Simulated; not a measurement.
Density of states of SrIr2 (Fd-3m, a = 7.639 Å, b = 7.639 Å, c = 7.639 Å, α = 90.00°, β = 90.00°, γ = 90.00°), in states per eV and primitive cell, averaged over bins of 0.5 eV. Theory: DFT PBEsol, scalar-relativistic, plane waves, PAW.

Cutoff 420 eV; k points 8×8×8 on the computed 6-atom cell (Γ-centred); Gaussian smearing, width 0.10 eV; no spin polarisation.

The cell is relaxed at this level. The states (both spins) are summed by tetrahedra on a 12×12×12 mesh at the self-consistent density. Energies are bin centres; the table starts no lower than −8 eV and ends at 6 eV, or lower where the solved bands end.

It is a metal at this level.

```csv
E − E_F (eV),total,Ir 5d,Ir 6s,Sr 5s,Sr 4p
-7.80,0.38,0.13,0.18,0.05,0.00
-7.30,0.74,0.27,0.37,0.06,0.01
-6.80,1.35,0.56,0.69,0.05,0.03
-6.30,1.11,0.46,0.59,0.02,0.02
-5.80,0.42,0.17,0.23,0.00,0.01
-5.30,2.41,1.51,0.81,0.04,0.02
-4.80,4.37,3.12,0.97,0.16,0.03
-4.30,5.15,4.18,0.55,0.28,0.04
-3.80,7.43,6.02,0.77,0.40,0.08
-3.30,8.85,7.72,0.47,0.36,0.07
-2.80,8.33,7.21,0.59,0.11,0.10
-2.30,8.00,6.50,0.78,0.22,0.08
-1.80,7.53,6.24,0.58,0.18,0.06
-1.30,6.55,5.23,0.64,0.14,0.05
-0.80,8.10,6.97,0.52,0.09,0.03
-0.30,8.37,7.76,0.24,0.03,0.01
0.20,4.72,4.28,0.12,0.01,0.00
0.70,2.10,1.64,0.07,0.03,0.00
1.20,4.47,2.36,0.37,0.65,0.01
1.70,1.90,0.81,0.12,0.35,0.01
2.20,2.72,0.66,0.17,0.91,0.02
2.70,1.81,0.58,0.05,0.27,0.01
3.20,2.05,0.70,0.08,0.01,0.00
3.70,5.37,1.10,0.44,0.11,0.00
4.20,8.62,1.46,1.03,0.09,0.01
4.70,2.19,0.26,0.14,0.01,0.00
5.20,1.22,0.10,0.02,0.05,0.00
5.70,2.33,0.14,0.03,0.18,0.00
```

The columns after the total are the main Löwdin projections on the occupied valence shells of the potentials; 2 others are left out. The rest of the total lies in those, in shells that are empty in the free atom, which aren't projected, and between the atoms.

Spin-orbit coupling is left out, which matters for the bands of heavy elements.

Run times: 3 timed runs behind this took 2.6 to 64 s of wall time each, on 1 to 4 threads of Arm Neoverse V2 (where recorded). Of these: PBEsol single point, 64 s on one thread. Launch command of the longest: `dft run input.yaml --threads 1 --pin off --max-ram 2560MiB --backend cpu --events-out ev --progress --plain --runs-dir out`. Some hosts were shared, and the program was a development build.
